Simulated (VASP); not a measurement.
The system is TaF3.

```
Ta F
1.0
     3.90120    0.00000    0.00000
     0.00000    3.90120    0.00000
     0.00000    0.00000    3.90120
Ta F
1 3
Direct
  0.00000 0.00000 0.00000
  0.00000 0.00000 0.50000
  0.00000 0.50000 0.00000
  0.50000 0.00000 0.00000
```

* Program: VASP 6.6.1
* Task: relaxation of cell and atoms
* Functional: optB88-vdW
* Potentials or basis: VASP PAW PBE potentials, release 64 (Ta_pv, F)
* Cutoff: 600 eV
* k mesh: 5 × 5 × 5
* Occupations: fermi-dirac, width 0.05 eV
* Spin: no spin polarisation

At the start: pressure 25.0 GPa; volume 14.84 Å³/atom.

**Question.** Where does the relaxation end?

**Answer.** Over 4 steps the energy falls by 173.6 meV/atom and the volume is 17.42 Å³/atom (+17.3 %); space group Pm-3m (No. 221, to 0.05 Å).

Step by step:
```csv
step,energy change (eV),largest force (eV/Å),pressure (GPa),volume (Å³)
1,0.0000,0.0000,24.96,59.37
2,-0.1602,0.0000,-12.57,81.55
3,-0.6940,0.0000,-0.38,69.88
4,-0.6943,0.0000,-0.03,69.66
```

Final structure:
```yaml
crystal:
  lattice:
    - [4.11460, 0.00000, 0.00000]
    - [0.00000, 4.11460, 0.00000]
    - [0.00000, 0.00000, 4.11460]
  atoms:
    - { symbol: Ta, position: [0.00000, 0.00000, 0.00000] }
    - { symbol: F, position: [0.00000, 0.00000, 0.50000] }
    - { symbol: F, position: [0.00000, 0.50000, 0.00000] }
    - { symbol: F, position: [0.50000, 0.00000, 0.00000] }
```

Caveat: the volume moved by over 15 % at a fixed basis, so the end points are rough; the PAW data sets were made with another functional, which shifts forces and pressure a little.

Time and hardware: the optB88-vdW cell relaxation behind this (4 atoms in its input) took 91 s on one MPI rank of AMD EPYC 9R45 (Zen 5). The command was `mpirun -np 1 vasp_std > vasp.out`. The host was shared, so the time is rough.
